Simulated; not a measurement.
**ScS: the crystal squeezed far**

The task here is to estimate one member of a computed series from the others.

Computed with an electronic-structure code (DFT PBEsol, with the methods named in each step, unless a step's input says otherwise).

1 further run of the same task is left out (set aside as unsound or not needed).

## Starting point

The structure is cubic, space group Fm-3m (No. 225). Conventional cell: a = 5.166 Å, b = 5.166 Å, c = 5.166 Å, α = 90.00°, β = 90.00°, γ = 90.00°. Sc (site symmetry m-3m) is surrounded by 6 S at 2.58 Å. S (site symmetry m-3m) has 6 Sc at 2.58 Å as nearest neighbours.

Coordinates:

```
Sc S
1.0
     0.00000    2.58300    2.58300
     2.58300    0.00000    2.58300
     2.58300    2.58300    0.00000
Sc S
1 1
Direct
  0.50000 0.50000 0.50000
  0.00000 0.00000 0.00000
```

Whether this phase is the stable one at these pressures isn't tested.

Atoms are numbered in the order of the input: Sc1, S2.

Set-up of the first run:

Input file input.yaml:

```yaml
crystal:
  lattice:
    - [0.0, 2.583, 2.583]
    - [2.583, 0.0, 2.583]
    - [2.583, 2.583, 0.0]
  atoms:
    - { symbol: Sc, position: [0.5, 0.5, 0.5] }
    - { symbol: S, position: [0.0, 0.0, 0.0] }
kpoints:
  mp_grid: { grid: [9, 9, 9] }
  band_path:
    path:
      - [0.0, 0.0, 0.0]
      - [0.5, 0.0, 0.5]
      - [0.625, 0.25, 0.625]
      - [0.375, 0.375, 0.75]
      - [0.0, 0.0, 0.0]
      - [0.5, 0.5, 0.5]
      - [0.5, 0.25, 0.75]
      - [0.5, 0.0, 0.5]
    npoints: 14
scf:
  occupations: { method: fermi_dirac, width: 0.03 }
hamiltonian:
  xc: pbesol
  pseudopotentials: { kind: all_electron, lapw: { basis_error: 0.001 } }
output:
  forces: true
  stress: true
  eigenvalues: true
  populations: true
```

Started as:

```sh
$ dft run input.yaml --threads 1 --pin off --max-ram 2048MiB --backend cpu --events-out ev --progress --plain --runs-dir out
```

Among the steps run: The reference volume, LAPW; Volume scaled by 1, crystal datasets; Volume scaled by 0.85, LAPW; Volume scaled by 0.8, LAPW; Volume scaled by 0.5, LAPW.

One of the session's tables, all rows but one given; the rest of the session is left out.

| method | volume over the first | volume (Å³/atom) | pressure (GPa) |
| --- | --- | --- | --- |
| LAPW | 1 | 17.233 | -1.24 |
| LAPW | 0.85 | 14.648 | 22.88 |
| LAPW | 0.8 | 13.787 | 36.39 |
| LAPW | 0.5 | 8.617 | 295.99 |
| PAW | 1 | 17.233 | -1.26 |
| PAW | 0.85 | 14.648 | 22.87 |
| PAW | 0.8 | 13.787 | 36.37 |
| PAW | 0.5 | ? | ? |
| crystal datasets | 1 | 17.233 | -1.24 |

Q: Estimate the row for PAW, 0.5 from the others.

As computed: volume (Å³/atom): 8.617; pressure (GPa): 296.00.

Caveats from the session: Warnings in the runs' records: stress scf threshold loose, crystal datasets made.

Time and hardware: 13 timed runs behind this (inputs of 2 atoms) needed 0.45 to 3.8 s of wall time each (median 1.4 s), on one thread of AMD EPYC 9B45 (Zen 5). The hosts were shared, so the times are rough. The program was a development build.
